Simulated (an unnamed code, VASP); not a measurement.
# One calculation of BaO2, two programs

```xyz
3
Lattice="-1.9008 1.9008 3.3893 1.9008 -1.9008 3.3893 1.9008 1.9008 -3.3893" Properties=species:S:1:pos:R:3 pbc="T T T"
Ba    0.0000    0.0000    0.0000
O     0.0000    0.0000    4.1302
O     0.0000    0.0000    2.6484
```

Alike in both runs: task band structure; functional r2SCAN; k mesh 10 × 10 × 10; occupations fermi-dirac, width 0.05 eV; no spin polarisation.

|  | VASP | unnamed code |
| --- | --- | --- |
| version | VASP 6.6.1 | unnamed code |
| potentials or method | VASP PAW PBE potentials, release 64 (Ba_sv, O) | unnamed-code PAW |
| plane-wave cutoff (eV) | 520 | 500 |
| valence electrons in the cell | 22 | 22 |

```csv
,VASP,unnamed code,unnamed code less VASP
gap on the k mesh at the Fermi level (eV),2.59,2.69,+0.093
least direct gap on the mesh (eV),2.59,2.69,+0.093
gap along the band path (eV),2.59,2.69,+0.094
pressure (GPa),3.4,1.1,-2.27
largest component of the traceless stress (GPa),1.25,0.38,-0.875
rms of the force components (eV/Å),0.084,0.061,-0.0231
```

Atom by atom the forces differ by 0.145 eV/Å (rms over components).

Caveats: spin-orbit coupling is left out, which moves the levels of the heavy elements; the PAW data sets were made with another functional, which shifts forces and pressure a little (VASP); the PAW data sets come from PBE, with cores solved anew for the run's functional, which leaves a small shift of forces and pressure (unnamed code). r2SCAN opens gaps a little over a GGA but as a rule still falls short of measured ones.

Run times:

|  | VASP | unnamed code |
| --- | --- | --- |
| wall time | not given | 12 s |
| run on | 1 core | 1 thread |
| processor | AMD EPYC 9R45 (Zen 5) | Intel Xeon at 2.3 GHz |
| launch command | `mpirun -np 1 vasp_std > vasp.out` | `dft run input.yaml --threads 1 --pin off --max-ram 3584MiB --backend cpu --events-out ev --progress --plain --runs-dir out` |

Each time is that of a single run on a host shared with other jobs, which can slow it. A run may also have computed things that aren't shown. The unnamed code was a development build.
